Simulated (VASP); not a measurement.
A run of VASP 6.6.1 is set up as follows.

Contents of INCAR:

```
SYSTEM = NiO
PREC = Accurate
ENCUT = 500
EDIFF = 1E-6
ISMEAR = 0
SIGMA = 0.01
LREAL = .FALSE.
LASPH = .TRUE.
NELM = 150
ALGO = Normal
ISIF = 2
LWAVE = .FALSE.
LCHARG = .TRUE.
LMAXMIX = 4
LDAU = .TRUE.
LDAUTYPE = 2
LDAUL = 2 -1
LDAUU = 3 0
LDAUJ = 0 0
LDAUPRINT = 1
GGA = PE
LELF = .TRUE.
LVHAR = .TRUE.
```

File KPOINTS:

```
Automatic mesh
0
G
  11 11 11
  0 0 0
```

The input POSCAR:

```
NiO
1.0
    0.0014330000      2.0631410000      2.0993320000
    2.0304400000     -0.0170380000      2.1178030000
    2.0513760000      2.1025490000     -0.0379740000
Ni O
1 1
Cartesian
    0.0000000000      0.0000000000      0.0000000000
    2.0416245000      2.0743260000      2.0895805000
```

Potentials or basis: VASP PAW PBE potentials, release 64 (Ni, O).

Command:

```console
$ cat potpaw_PBE.64/Ni/POTCAR potpaw_PBE.64/O/POTCAR > POTCAR
$ mpirun -np 1 vasp_std > vasp.out
```

What does it give for the band gap on the k mesh?

None (metal or under the smearing width).

Estimate the pressure.

-5.7 GPa.

Stress tensor (GPa, compression positive):
```
-5.21 -0.71  0.50
-0.71 -6.39  1.28
 0.50  1.28 -5.49
```

Caveat: the run has no spin polarisation; U without spin polarisation on a metal has little footing. Spin polarisation is off, so any magnetic state and its effect on volume and gap are missing.

The PBE+U single point behind this (2 atoms in its input) needed 67 s of wall time on one MPI rank of Intel Xeon Platinum 8488C (Sapphire Rapids). The host was shared with other jobs.
